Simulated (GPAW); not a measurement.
TiP:

```xyz
4
Lattice="4.2339 0.0000 0.0000 -2.1170 3.6667 0.0000 0.0000 0.0000 4.8709" Properties=species:S:1:pos:R:3 pbc="T T T"
Ti    0.0000    2.4444    1.2177
Ti    2.1170    1.2222    3.6532
P     2.1170    1.2222    1.2177
P     0.0000    2.4444    3.6532
```

The cell comes from a database or a generator and needn't be the stable form of this composition.

| Quantity | Value |
| --- | --- |
| Program | GPAW 26.7.0 |
| Task | relaxation of cell and atoms |
| Functional | PBEsol |
| Potentials or basis | PAW data sets generated in the run's folder for this functional |
| Cutoff | 600 eV |
| Basis | pw |
| k mesh | 5 × 5 × 4 |
| Occupations | fermi-dirac, width 0.05 eV |
| Spin | no spin polarisation |

At the start: pressure -3.4 GPa; volume 18.90 Å³/atom.

**Question.** How do energy, volume and symmetry change on relaxing?

**Answer.** Over 6 steps the energy falls by 5.1 meV/atom and the volume is 18.32 Å³/atom (-3.1 %); space group P6_3/mmc (No. 194, to 0.05 Å).

Step by step:
```tsv
step	energy change (eV)	largest force (eV/Å)	pressure (GPa)	volume (Å³)
1	0.0000	0.0000	-3.37	75.62
2	-0.0055	0.0000	-2.94	75.30
3	-0.0200	0.0000	0.10	73.19
4	-0.0201	0.0000	0.00	73.25
5	-0.0203	0.0000	-0.07	73.29
6	-0.0204	0.0000	-0.08	73.29
```

Final structure:
```
Ti P
1.0
     4.18731    0.00000    0.00000
    -2.09365    3.62632    0.00000
     0.00000    0.00000    4.82664
Ti P
2 2
Direct
  0.33333 0.66667 0.25000
  0.66667 0.33333 0.75000
  0.66667 0.33333 0.25000
  0.33333 0.66667 0.75000
```

Caveat: the real-space grid changes only in steps as the cell moves.

Timing: the PBEsol cell relaxation behind this (4 atoms in its input) took 2.2 min of wall time on one thread of Arm Neoverse V1. The host was shared with other jobs.
